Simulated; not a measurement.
La on a Sc site in ScF3

All numbers are calculated (PBE, collinear spin where a state has unpaired electrons to hold, no spin-orbit coupling; PAW set soft_2, 420 eV, k-mesh 2×2×2 shifted by half a step), not measured.

The relaxed host crystal (Kohn–Sham gap 6.15 eV over the whole zone):

```cif
data_structure
_symmetry_space_group_name_H-M 'P 1'
_symmetry_Int_Tables_number 1
_cell_length_a 4.0628
_cell_length_b 4.0628
_cell_length_c 4.0628
_cell_angle_alpha 90.001
_cell_angle_beta 90.001
_cell_angle_gamma 90.001
_cell_volume 67.06
loop_
_atom_site_label
_atom_site_type_symbol
_atom_site_fract_x
_atom_site_fract_y
_atom_site_fract_z
_atom_site_occupancy
Sc1 Sc 0.00000 0.00000 0.00000 1
F1 F 0.50000 0.00000 0.00000 1
F2 F 0.00000 0.00000 0.50000 1
F3 F 0.00000 0.50000 0.00000 1
```

Supercell of 32 atoms, rows of the matrix [[0,0,-2],[0,-2,0],[-2,0,0]] times the cell vectors; La on a Sc site at (0.000, 0.000, 0.000) in fractions of the cell above. Atoms are relaxed at the host's cell, from a start shaken by 0.03 Å near the defect; charged cells sit in a uniform background. The cell loses 1 of its 8 Sc, so this is a heavily doped crystal.

**Question.** How does the lattice relax around the defect, and where do the electrons go?

**Answer.** Distances from the La atom (Å), by shell of the perfect crystal:

```csv
shell,perfect crystal,charge 0,charge -1
6 F,2.03,2.29,2.29
```

```
charge  moment of the cell (μB)  moment on La (μB)  4f electrons on La  gap of the cell on the mesh (eV)                                carriers
     0                     0.00               0.00                   –                              6.37                       none in the bands
    -1                     1.00               0.01                 0.3                              0.00  in a band of the host or near its edge
```

On this mesh the host's own supercell has a gap of 6.45 eV.

At charge -1 a carrier lies in a band of the host or at its edge (levels aligned by the semicore states), so it isn't shown to be bound to the defect (semilocal functionals spread carriers too far and can miss a bound one), and no level is taken from that state.

**Question.** Which charge does the defect take as the Fermi level crosses the gap?

**Answer.** No transition between neighbouring charges can be given. At the conduction band bottom the charges 0 and -1 tie once band filling is counted. Lowest charge for a Fermi level at the valence band top: 0, at mid gap: 0 (among the charges 0, -1).

Formation energy of the neutral defect: 0.25 eV, taking atoms from and to the elements' standard states (no corrections for gases), so it belongs to those chemical potentials alone.

Caveats: semilocal functionals make gaps too small, which shifts levels too; small supercell, so energies and levels can be off by tenths of an eV; one random start near the defect, so other minima are possible.

Timing: 6 of the runs behind this took 1.4 s to 3.5 min of wall time each (median 8.3 s), on 8 threads of Arm Neoverse V1. For example: PBE single point (32 atoms), 2.4 s; PBE cell relaxation (4 atoms), 5.3 s; PBE phonon run, 11 s; PBE relaxation (2 runs, 32 atoms), 2.1 to 3.5 min each. Launch command: `dft run input.yaml --threads 8 --pin off --max-ram 14336MiB --backend cpu --events-out ev --progress --plain --runs-dir out`. The times give a sense of scale, and aren't a controlled comparison. The machines were shared with other jobs. The program was a development build.
